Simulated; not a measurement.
# NaAg₃: what symmetry allows forces and stress to be

```xyz
4
Lattice="4.4021 0.2547 -0.2547 0.2547 4.4021 0.2547 -0.2547 0.2547 4.4021" Properties=species:S:1:pos:R:3 pbc="T T T"
Na    0.0846   -0.0846    0.0846
Ag   -0.0508    2.3168    2.2830
Ag    2.0284    0.3055    2.0853
Ag    2.3400    2.3737   -0.0508
```

Computed with DFT PBE, scalar-relativistic, plane waves, PAW.

Plane waves to 420 eV, a k mesh through Γ of 9×9×9 on the computed 4-atom cell and Gaussian smearing (0.10 eV); no spin polarisation.

This distorted cell has space group R3, with 3 operations.

Task: Without a calculation: in which directions can each atom feel a force?

Result: A force must be left unchanged by every operation that keeps its atom in place, so it lies in the space that those operations leave fixed. Atoms that the group maps onto each other feel forces of one size.
```
atom site symmetry operations at the site equivalent to atom allowed force (Cartesian)
 Na1             3.                       3                   1  along (-0.58, 0.58, -0.58)
 Ag2              1                       1                   2               any direction
 Ag3              1                       1                   2               any direction
 Ag4              1                       1                   2               any direction
```

That leaves 4 independent force components of 12, tied by 1 condition that the forces sum to zero, so 3 remain. A relaxation in this cell that keeps the symmetry moves the atoms in these directions alone.

Task: And the stress tensor?

Result: It must be invariant under the point group, which leaves 2 independent components: xx = yy, xx = zz, yy = zz, yz = xy. Further linear relations between components hold in this frame.

Task: Do the computed values obey this?

Result: Yes. Forces (eV/Å):
```
Na1 -0.334  0.334 -0.334
Ag2 -0.064 -0.115  0.283
Ag3  0.283  0.064  0.115
Ag4  0.115 -0.283 -0.064
```

Stress (GPa, compression positive, xx yy zz yz xz xy): -2.68 -2.68 -2.68 -1.32 1.32 -1.32. The program imposes the same operations on density, forces and stress, so this confirms the analysis and is no independent test of the calculation.

Cost: 1 run of about 0.93 core-minutes, on Arm Neoverse N1 (shared hosts).